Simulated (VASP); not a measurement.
A run of VASP 6.6.1 is set up as follows.

File INCAR:

```
  PREC = Accurate
  ENCUT = 520
  EDIFF = 1E-6
  ISMEAR = 0
  SIGMA = 0.1
  LREAL = False
  LASPH = True
  NELM = 100
  ALGO = Normal
  ISIF = 2
  LWAVE = False
  LCHARG = False
  GGA = PS
  NBANDS = 42
```

KPOINTS

```
regular mesh
0
Gamma
  4 4 4
```

The input POSCAR:

```
WO3
1.0
    5.3249973500      0.0000000000      0.0000000000
    0.0000000000      5.3249973500      0.0000000000
    0.0000000000      0.0000000000      3.9444945500
W O
2 6
Direct
    0.5000000000      0.0000000000      0.9348181500
    0.0000000000      0.5000000000      0.0651818500
    0.5000000000      0.0000000000      0.4891767100
    0.0000000000      0.5000000000      0.5108232900
    0.2500000000      0.2500000000      0.0000000000
    0.2500000000      0.7500000000      0.0000000000
    0.7500000000      0.7500000000      0.0000000000
    0.7500000000      0.2500000000      0.0000000000
```

Potentials or basis: VASP PAW PBE potentials, release 64 (W_sv, O).

Launch:

```console
$ cat potpaw_PBE.64/W_sv/POTCAR potpaw_PBE.64/O/POTCAR > POTCAR
$ mpirun -np 1 vasp_std > vasp.out
```

Question: What does it give for the pressure?

Answer: 0.4 GPa.

Question: Predict the band gap on the k mesh.

Answer: 0.52 eV, indirect (least direct gap 0.53 eV).

Question: Predict the largest force.

Answer: 0.291 eV/Å.

Forces on the atoms (eV/Å):
```
W    0.000  0.000  0.291
W    0.000  0.000 -0.291
O    0.000  0.000 -0.257
O    0.000  0.000  0.257
O    0.000  0.000  0.000
O    0.000  0.000  0.000
O    0.000  0.000  0.000
O    0.000  0.000  0.000
```

Caveat: the PAW data sets were made with another functional, which shifts forces and pressure a little; spin-orbit coupling is left out, which moves the levels of the heavy elements. A k mesh can miss the band edges.

Timing: the PBEsol single point behind this (8 atoms in its input) took 82 s (wall time) on one MPI rank of Intel Xeon Platinum 8488C (Sapphire Rapids). The host was shared, so the time is rough.
